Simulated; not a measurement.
## SCF questions for Mn₃O₄

Mn₃O₄ is taken as a measured crystal structure (space group I4_1/amd), 14 atoms in the cell. Source: COD entry 1514121, which need not be the ambient phase.

```
CELL_PARAMETERS angstrom
-2.87870 2.87870 4.71195
2.87870 -2.87870 4.71195
2.87870 2.87870 -4.71195
ATOMIC_POSITIONS crystal
Mn 0.00000 0.00000 0.00000
Mn 0.75000 0.25000 0.50000
Mn 0.87500 0.62500 0.25000
Mn 0.37500 0.62500 0.25000
Mn 0.37500 0.62500 0.75000
Mn 0.37500 0.12500 0.75000
O 0.60690 0.38400 0.22290
O 0.13400 0.41110 0.27710
O 0.16110 0.38400 0.77710
O 0.13400 0.85690 0.72290
O 0.14310 0.86600 0.27710
O 0.61600 0.39310 0.77710
O 0.58890 0.86600 0.72290
O 0.61600 0.83890 0.22290
```

Atoms are numbered from 1 in the order listed.

All numbers below come from a development build ahead of 0.2.0, DFT, r2SCAN, PAW, plane waves, scalar-relativistic.

```yaml
Plane-wave_cutoff: 500 eV
k-point_mesh: 3×3×4 (Γ-centred)
Occupations: Gaussian smearing, 0.05 eV
Spin: collinear, starting moments Mn1 4.50, Mn2 4.50, Mn3 4.50, Mn4 4.50, Mn5 4.50, Mn6 4.50 μB
```

Moments by site are taken inside atomic spheres; the rest lies between them.

The starting density is a sum of atomic densities. β is the mixing step of the charge; the magnetisation has a step of its own, which the program sets unless it is named.

A semilocal functional without U tends to delocalise d and f electrons, and can give a metal where the real compound is an insulator. Gaps of semilocal functionals run low against measured ones. Only one magnetic start was run, with no search, so the state need not be the lowest.

The mesh has less symmetry than the lattice, which lowers the symmetry of the run.

Default run: converged in 15 iterations, ferromagnetic, site moments Mn1 3.98, Mn2 3.98, Mn3 3.36, Mn4 3.36, Mn5 3.36, Mn6 3.36 μB, total 26.00 μB per cell, a gap of 0.69 eV on the k-mesh. The search for lower states is off, and runs that name a mixer don't switch to direct minimisation.

**Question.** Outcome with mesh with a zero?

**Answer.** Input refused. invalid value for `kpoints.mp_grid.grid`: each dimension must be in 1..=255

**Question.** What happens with Anderson, β 1.2, history 8 (limit 100 iterations)?

**Answer.** Input refused. invalid value for `scf.mixing.beta`: must be finite and in (0, 1]; got 1.2

**Question.** What happens with Broyden, β 0.4, magnetisation mixing 0.1 (limit 100 iterations)?

**Answer.** Converged in 22 iterations: the same free energy.

**Question.** Outcome with one k-point (Gamma), no switch to direct minimisation (limit 100 iterations)?

**Answer.** Converged in 16 iterations: free energy shifted by +174 meV/atom, forces change by up to 0.301 eV/Å, pressure 4.4 GPa against 2.1.

**Question.** Change to linear mixing, β 0.2, Kerker (limit 100 iterations). Does it converge, and to what?

**Answer.** Converged in 94 iterations: the same free energy.

**Question.** Rank these settings by the iterations they needed, fewest first.
A. Broyden, β 0.1, history 3, no preconditioner
B. linear mixing, β 0.2, Kerker
C. default SCF settings
D. Broyden, β 0.4, magnetisation mixing 0.1
E. Anderson, β 0.5, history 4, no preconditioner

**Answer.** C (15), E (17), D (22), A (30), B (94).
